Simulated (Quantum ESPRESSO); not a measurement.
**SrC2: dielectric tensor and Born charges under several settings**

```
Sr C
1.0
    -2.05715    2.05715    3.38300
     2.05715   -2.05715    3.38300
     2.05715    2.05715   -3.38300
Sr C
1 2
Cartesian
  0.0000 0.0000 0.0000
  0.0000 0.0000 3.9784
  0.0000 0.0000 2.7876
```

All runs used Quantum ESPRESSO 7.5; potentials GBRV 1.5 LDA; given cell; no spin polarisation; cutoff 612 eV; occupations smeared at first, fixed for the response.

```tsv
level	k mesh (s: shifted)	ε∞ (diagonal)
LDA	4 × 4 × 4s	3.33, 3.33, 3.74
LDA	6 × 6 × 6s	3.31, 3.31, 3.75
LDA	8 × 8 × 8s	?
LDA	10 × 10 × 10s	3.31, 3.31, 3.75
LDA	12 × 12 × 12s	3.31, 3.31, 3.75
```

**Question.** What stands in the row left open?

**Answer.** ε∞ 3.31, 3.31, 3.75.

Time and hardware: 5 timed runs behind this (inputs of 3 atoms) took 2.8 to 29 min of wall time each (median 11 min), on one thread of Intel Xeon at 2.5 GHz (Skylake/Cascade Lake). The hosts were shared with other jobs.
